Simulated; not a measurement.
**Formation energy of Ag₃Sb**

The computed numbers are results of PBE, scalar-relativistic (no spin polarisation) in a plane-wave PAW code at 420 eV, Γ-centred 12×8×6 mesh, 0.05 eV Gaussian smearing. The datasets are the program's generated set soft_2.

The chain of runs began from a cell as deposited in COD, expanded in volume. The relaxation kept the space group but changed the cell's proportions, one axis by 5 % at equal volume, so the results may not describe the measured structure. The database's entry of this formula in the relaxed cell's space group, Pmm2, has axes of 3.008 × 4.828 × 5.214 Å and 18.93 Å³/atom (1976), the relaxed one 3.216 × 4.798 × 5.240 Å and 20.21.

The structure is orthorhombic, space group Pmm2 (No. 25). The conventional cell has a = 3.216 Å, b = 4.798 Å, c = 5.240 Å, α = 90.00°, β = 90.00°, γ = 90.00°. Around Ag (site symmetry mm2) lie 8 Ag at 2.95 to 3.22 Å and 4 Sb at 3.04 to 3.11 Å. Ag (site symmetry mm2) is surrounded by 10 Ag at 2.97 to 3.22 Å and 2 Sb at 3.00 Å. Ag (site symmetry mm2) has 8 Ag at 2.95 to 3.22 Å and 4 Sb at 3.04 Å as nearest neighbours. Sb (site symmetry mm2) has 10 Ag at 3.00 to 3.11 Å and 2 Sb at 3.22 Å as nearest neighbours. (Shells end 15 % past the nearest neighbour.)

The elements were computed in their standard states with the same datasets, cutoff and functional. Total energies depend on the potentials used, so only differences within one code and one set of settings carry meaning.

Energy of the relaxed cell (4 atoms, smearing extrapolated to zero): -29255.858 eV. Elements, in eV/atom: Ag -7590.556, Sb -6484.489.

Problem. What is the formation energy?

Solution. [-29255.858 − (3 × -7590.556 + 1 × -6484.489)] / 4 = 0.07 eV/atom, or 7 kJ per mole of atoms.

The value is for 0 K, without zero-point energy. A positive value means that this structure is unstable even against the elements at this level.

Scalar-relativistic only: spin–orbit splittings of the heavy atoms' levels are missing.

Time and hardware: the PBE single point behind this (4 atoms in its input) took 2.8 min (wall time) on 2 threads of Arm Neoverse V1, with a peak memory of 1.1 GiB. Launch command: `dft run input.yaml --threads 2 --pin off --max-ram 2662MiB --backend cpu --events-out ev --progress --plain --runs-dir out`. The host was shared with other jobs. The program was a development build.
